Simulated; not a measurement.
The system is BaBrF.

```
Ba Br F
1.0
     4.50800    0.00000    0.00000
     0.00000    4.50800    0.00000
     0.00000    0.00000    7.44100
Ba Br F
2 2 2
Direct
  0.00000 0.50000 0.80890
  0.50000 0.00000 0.19110
  0.00000 0.50000 0.35030
  0.50000 0.00000 0.64970
  0.50000 0.50000 0.00000
  0.00000 0.00000 0.00000
```

Base run:

- Program: an electronic-structure code
- Functional: LDA
- Potentials or basis: built-in PAW
- Cutoff: 420 eV
- Density cutoff: 1680 eV
- k mesh: 6 × 6 × 4
- Occupations: fixed
- Spin: no spin polarisation

Its results: band gap on the k mesh 4.63 eV, direct; pressure -3.4 GPa; largest force 0.203 eV/Å.

Task: The run is repeated on the same cell with these changes: functional from LDA to PBEsol; level from lda to pbesol. What comes out?

Result: Band gap on the k mesh 4.72 eV, direct; pressure -1.3 GPa; largest force 0.066 eV/Å.

Caveats: spin-orbit coupling is left out, which moves the levels of the heavy elements; the PAW data sets come from PBE, with cores solved anew for the run's functional, which leaves a small shift of forces and pressure.

Not every run made on this cell is shown here.

Wall-clock times with 6 atoms in the input: LDA band structure, 3.4 s; PBEsol band structure, 3.5 s. They ran on 2 threads of AMD EPYC 7R13 (Zen 3). Each time covers all that its run computed. The hosts were shared, and the program was a development build.
